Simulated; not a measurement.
# What DFT gives for LaNi2

```
CELL_PARAMETERS angstrom
0.00000 3.63715 3.63715
3.63715 0.00000 3.63715
3.63715 3.63715 0.00000
ATOMIC_POSITIONS crystal
La 0.00000 0.00000 0.00000
La 0.25000 0.25000 0.25000
Ni 0.62500 0.62500 0.62500
Ni 0.12500 0.62500 0.62500
Ni 0.62500 0.62500 0.12500
Ni 0.62500 0.12500 0.62500
```

Level: PBE, no spin polarisation; 420 eV; 6×6×6 Γ-centred mesh; gaussian occupations (width 0.0101 eV); the program, fixed geometry.

Problem. Is the cell too large or too small?

Solution. The pressure is 4.9 GPa (compression positive), so with the atoms held at these fractions the cell would first expand.

Problem. Is there a gap?

Solution. It is a metal, with about 3.7 states/eV a cell as the mean within 0.25 eV of the Fermi level, mostly Ni d (48 %), La d (23 %) and La s (14 %).

Problem. Which element gives electrons and which takes them?

Solution. Bader charges in e: La +1.04, Ni -0.52. In the mean La gives up most and Ni takes most.

Problem. Are the atoms at rest?

Solution. The forces vanish by the symmetry of the sites.

Origin: a database entry at a rescaled volume. Caveats: no spin polarisation, so a magnetic state may lie lower; f levels without a U or exact exchange are poorly placed.

Cost: the run behind this (6 atoms in its input) took 37 s of wall time on one thread (processor not recorded). The program was a development build.
